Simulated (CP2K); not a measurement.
## AlP under changes of volume

One of the cells (20.246 Å³/atom); the others are scaled copies at fixed shape and fractional positions:

```
P Al
1.0
     3.85444    0.00000    0.00000
     1.92722    3.33804    0.00000
     1.92722    1.11268    3.14714
P Al
1 1
Direct
  0.75000 0.75000 0.75000
  0.00000 0.00000 0.00000
```

- Program: CP2K 2026.2
- Functional: PBE
- Potentials or basis: POTENTIAL_UZH P GTH-PBE-q5, Al GTH-PBE-q3; TZVP-MOLOPT-PBE-GTH basis
- Density cutoff: 6123 eV
- k mesh: 8 × 8 × 8
- Occupations: fermi-dirac, width 0.05 eV
- Spin: no spin polarisation

```csv
volume (Å³/atom),energy over the lowest point (meV/atom),pressure (GPa),gap on the mesh (eV)
19.031,?,?,?
19.436,29.29,6.9,1.55
19.841,14.69,4.7,1.60
20.246,5.26,2.8,1.64
20.651,0.50,1.0,1.68
21.056,0.00,-0.6,1.72
21.461,3.34,-2.0,1.75
```

Q: What does the run at 19.031 Å³/atom give?

A: Energy over the lowest point 49.61 meV/atom; pressure 9.2 GPa; gap on the mesh 1.51 eV.

Worked out: A Birch-Murnaghan fit of order 3 (a polynomial in V^(-2/3)) to the other rows has its minimum at 20.90 Å³/atom with B0 = V·E''(V) = 82 GPa and B' = 4.0. It gives 49.59 meV/atom at 19.031 Å³/atom, against the run's 49.61, and -dE/dV = 9.2 GPa, against 9.2. A straight line through the other rows of the gap, of slope 2.02 eV per unit of ln V, extrapolates to 1.51 eV, against the run's 1.51.

Energies are extrapolated to zero smearing.

Caveats: the basis of atomic orbitals isn't converged, which shifts pressures, moduli and gaps.

A mesh can miss the band edges.

Cost: 7 timed runs behind this (PBE single point; inputs of 2 atoms) took 20 to 28 s of wall time each (median 23 s), on one thread of Arm Neoverse V1. Launch command: `OMP_NUM_THREADS=1 cp2k.psmp -i alp_eos.inp -o alp_eos.out`. The hosts were shared with other jobs, which can slow a run.
